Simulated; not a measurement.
# VGaTe2O8: which input changes reach the field gradients?

Cell: a measured structure from the Crystallography Open Database (COD), taken as it stands.

Space group P2_1/c (No. 14); a = 7.9198, b = 4.9169, c = 17.7590 Å, β = 112.61°.

```
site  Wyckoff  site symmetry       x       y       z
   V       4e              1  0.7253  0.7198  0.0716
  Ga       4e              1  0.0152  0.2438  0.1755
 Te9       4e              1  0.3338  0.7614  0.2793
Te13       4e              1  0.2064  0.6608  0.0691
 O17       4e              1  0.2424  0.0681  0.2143
 O21       4e              1  0.0323  0.4154  0.0770
 O25       4e              1  0.7735  0.4309  0.1391
 O29       4e              1  0.8958  0.0717  0.2494
 O33       4e              1  0.9035  0.9385  0.0980
 O37       4e              1  0.3691  0.6012  0.1788
 O41       4e              1  0.3354  0.3980  0.0331
 O45       4e              1  0.5554  0.8767  0.0811
```

One atom of each set is listed.

Reference run. Method: Kohn–Sham DFT, PBE, plane waves and PAW, scalar-relativistic, 420 eV cutoff, Γ-centred 3×4×2 k-points, Fermi–Dirac smearing 0.02 eV.

It gives V_zz (10²¹ V/m²) Te9 -50.4 (η 0.37), O17 12.53 (η 0.39), Ga -4.89 (η 0.31), among others. Each of these runs changes the input as listed (caps on SCF iterations aside):

A. basis.ecutwfc: not typed → 44.1 Ry; magnetization: not typed → {spin_polarized: true}; hamiltonian.hubbard: not typed → {sites: [{species: V, l: d, u_eff: 5.0}], double_counting: fll}
B. crystal.symmetry: not typed → {detect: false}; hamiltonian.dispersion: not typed → d3bjatm

**Question.** Which of these changes matter for the gradients?

**Answer.** 

```json
{"run": "A", "Te9 V_zz (η)": "-50.5 (0.37)", "O17 V_zz (η)": "12.56 (0.39)", "Ga V_zz (η)": "-4.90 (0.33)", "largest change of a gradient tensor, all atoms": "1.06", "note": "converged"}
{"run": "B", "Te9 V_zz (η)": "-50.4 (0.37)", "O17 V_zz (η)": "12.53 (0.39)", "Ga V_zz (η)": "-4.89 (0.31)", "largest change of a gradient tensor, all atoms": "0.00", "note": "converged"}
```

Run A moves them most, on O45 (V_zz from -1.77 to -1.70).

Run A changes basis.ecutwfc, magnetization, hamiltonian.hubbard together, so the table can't tell their shares apart.

On the reference run: The calculated pressure of 6 GPa (PBE) comes partly from the unrelaxed atoms: it is 2.4 GPa once they are relaxed in the same cell. The largest force is 1.2 eV/Å, so the atoms aren't at the calculated equilibrium and relaxing them would move these values. Without spin–orbit coupling the gradients at and beside Te can be off by some per cent, at some sites by more.

Time and hardware: 4 timed runs behind this (inputs of 48 atoms) needed 1.7 to 7.2 min of wall time each, on 4 threads of Arm Neoverse V1. Launch command: `dft run input.yaml --threads 4 --pin off --max-ram 8192MiB --backend cpu --events-out ev --progress --plain --runs-dir out`. The hosts were shared with other jobs. The program was a development build.
